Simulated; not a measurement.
**Where the states of YAu lie**

```
CELL_PARAMETERS angstrom
3.55900 0.00000 0.00000
0.00000 3.55900 0.00000
0.00000 0.00000 3.55900
ATOMIC_POSITIONS crystal
Y 0.50000 0.50000 0.50000
Au 0.00000 0.00000 0.00000
```

The geometry is COD entry 1510318, unchecked; take it as a test cell.

No spin–orbit coupling, which matters for the heavy atoms here.

Theory: DFT, LDA, all-electron LAPW, scalar-relativistic.

Numerical set-up: a Γ-centred 10×10×10 k mesh, Fermi–Dirac smearing of 0.05 eV, basis error target 1 meV/atom, no spin polarisation.

States per eV and cell, averaged over 0.6 eV, from -7.6 to 3.6 eV, with energies (bin centres) from the Fermi level; empty bins are left out. The partial columns, the largest 5 alone, are projections on Löwdin-orthogonalised atomic shells (those that the program's projection atoms carry: the occupied ones and, for some elements, an empty d or f shell; other empty shells have no column), summed over atoms of an element. Weights on diffuse s and p shells depend on that basis and aren't pure angular character.

| E (eV) | total | Au 5d | Y 4d | Au 6s | Y 5s | Y 4p |
| --- | --- | --- | --- | --- | --- | --- |
| -7.4 | 0.06 | 0.00 | 0.00 | 0.02 | 0.03 | 0.00 |
| -6.8 | 0.20 | 0.00 | 0.00 | 0.09 | 0.09 | 0.00 |
| -6.2 | 0.43 | 0.06 | 0.03 | 0.18 | 0.14 | 0.01 |
| -5.6 | 3.21 | 2.06 | 0.42 | 0.48 | 0.21 | 0.03 |
| -5.0 | 7.70 | 6.87 | 0.57 | 0.13 | 0.09 | 0.03 |
| -4.4 | 5.48 | 4.97 | 0.24 | 0.17 | 0.05 | 0.02 |
| -3.8 | 1.46 | 1.05 | 0.13 | 0.19 | 0.08 | 0.01 |
| -3.2 | 1.23 | 0.54 | 0.26 | 0.36 | 0.05 | 0.01 |
| -2.6 | 0.28 | 0.08 | 0.11 | 0.07 | 0.02 | 0.00 |
| -2.0 | 0.21 | 0.03 | 0.08 | 0.02 | 0.07 | 0.00 |
| -1.4 | 0.69 | 0.06 | 0.40 | 0.03 | 0.15 | 0.00 |
| -0.8 | 1.38 | 0.11 | 0.81 | 0.04 | 0.26 | 0.01 |
| -0.2 | 1.18 | 0.10 | 0.72 | 0.04 | 0.15 | 0.00 |
| 0.4 | 2.27 | 0.14 | 1.74 | 0.04 | 0.03 | 0.01 |
| 1.0 | 1.23 | 0.08 | 1.00 | 0.04 | 0.01 | 0.00 |
| 1.6 | 2.19 | 0.08 | 1.84 | 0.06 | 0.09 | 0.00 |
| 2.2 | 1.83 | 0.06 | 1.45 | 0.07 | 0.12 | 0.00 |
| 2.8 | 1.22 | 0.05 | 0.85 | 0.07 | 0.10 | 0.00 |
| 3.4 | 1.75 | 0.09 | 1.34 | 0.03 | 0.11 | 0.00 |

Q: Which of the resolved shells contributes most within 0.3 eV of the Fermi level?

A: Y 4d, with 67 % of all states there; Au 5d follows with 8 %.

Q: Where is the centre of the filled Au 5d states between -14 eV and the top of the filled states?

A: -4.68 eV from the Fermi level.

Time and hardware: the run behind this (2 atoms in its input) took 37 s of wall time on one thread of Arm Neoverse V2, with a peak memory of 0.38 GiB. Launch command: `dft run input.yaml --threads 1 --pin off --max-ram 3072MiB --backend cpu --events-out ev --progress --plain --runs-dir out`. The host was shared with other jobs. The program was a development build.
